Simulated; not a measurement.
NbPd2:

```
CELL_PARAMETERS angstrom
-1.41761 1.97229 4.22047
1.41761 -1.97229 4.22047
1.41761 1.97229 -4.22047
ATOMIC_POSITIONS crystal
Pd 0.33342 0.33342 0.00000
Pd 0.66658 0.66658 0.00000
Nb 0.00000 0.00000 0.00000
```

The cell comes from a database or a generator and needn't be the stable form of this composition.

- Program: an electronic-structure code
- Task: relaxation of cell and atoms
- Functional: RPBE
- Potentials or basis: built-in PAW
- Cutoff: 420 eV (not typed: the program's choice for these potentials)
- k mesh: 11 × 11 × 11
- Occupations: fermi-dirac, width 0.05 eV
- Spin: no spin polarisation

At the start: volume 15.73 Å³/atom.

Question: Where does the relaxation end?

Answer: It ends after 6 steps and the volume is 16.23 Å³/atom (+3.1 %); space group Immm (No. 71, to 0.05 Å).

The path:
```csv
step,energy change (eV),largest force (eV/Å),volume (Å³)
1,0.0000,0.0656,47.20
2,-0.0257,0.0098,48.80
3,-0.0260,0.0007,48.67
4,-0.0261,0.0015,48.67
5,-0.0261,0.0018,48.68
6,-0.0266,0.0018,48.68
```

Final structure:
```
Pd Nb
1.0
    -1.43671    1.98699    4.26295
     1.43671   -1.98699    4.26295
     1.43671    1.98699   -4.26295
Pd Nb
2 1
Direct
  0.33431 0.33431 0.00000
  0.66569 0.66569 0.00000
  0.00000 0.00000 0.00000
```

Caveat: the plane-wave basis is chosen anew once the cell has moved, so the energies of steps on either side of that aren't comparable; the PAW data sets come from PBE, with cores solved anew for the run's functional, which leaves a small shift of forces and pressure.

The RPBE cell relaxation behind this (3 atoms in its input) took 45 s on 2 threads of Arm Neoverse V2, with a peak memory of 0.52 GiB. Launch command: `dft run input.yaml --threads 2 --pin off --max-ram 5632MiB --backend cpu --events-out ev --progress --plain --runs-dir out`. The host was shared, so the time is rough. The program was a development build.
